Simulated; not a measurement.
**FeO2: the effect of functional**

FeO2:

```xyz
3
Lattice="1.4959 0.8636 4.9211 -1.4959 0.8636 4.9211 0.0000 -1.7273 4.9211" Properties=species:S:1:pos:R:3 pbc="T T T"
Fe    0.0000    0.0000    7.3817
O     0.0000    0.0000    3.4264
O     0.0000    0.0000   11.3371
```

The cell comes from a database or a generator and needn't be the stable form of this composition.

Alike in all runs:

| Quantity | Value |
| --- | --- |
| Program | unnamed code |
| Task | band structure |
| Potentials or basis | all-electron LAPW, scalar-relativistic |
| Basis error allowed | 0.002 eV/atom |
| k mesh | 10 × 10 × 10 |
| Occupations | fermi-dirac, width 0.05 eV |
| Spin | collinear spin, ferromagnetic start |
| Starting moments | [3.0, 0.0, 0.0] μB |

```csv
functional,cutoff,pressure (GPa),moment (μB)
PBEsol,388 eV (chosen from the basis error),?,?
LDA,387 eV (chosen from the basis error),-29.5,2.00
r2SCAN,388 eV (chosen from the basis error),-10.5,4.00
```

What does the run with functional PBEsol give?

Pressure -24.6 GPa; moment 2.00 μB.

Caveats: a cell with one magnetic atom can't hold antiferromagnetic order, which such compounds often take; the pressure on the cell as given is tens of GPa (some runs).

Wall times with 3 atoms in the input: LDA band structure, 30 s; PBEsol band structure, 34 s; r2SCAN band structure, 38 s. They ran on 4 threads of Arm Neoverse V1. This isn't a like-for-like benchmark. The hosts were shared, so the times are rough. The program was a development build.
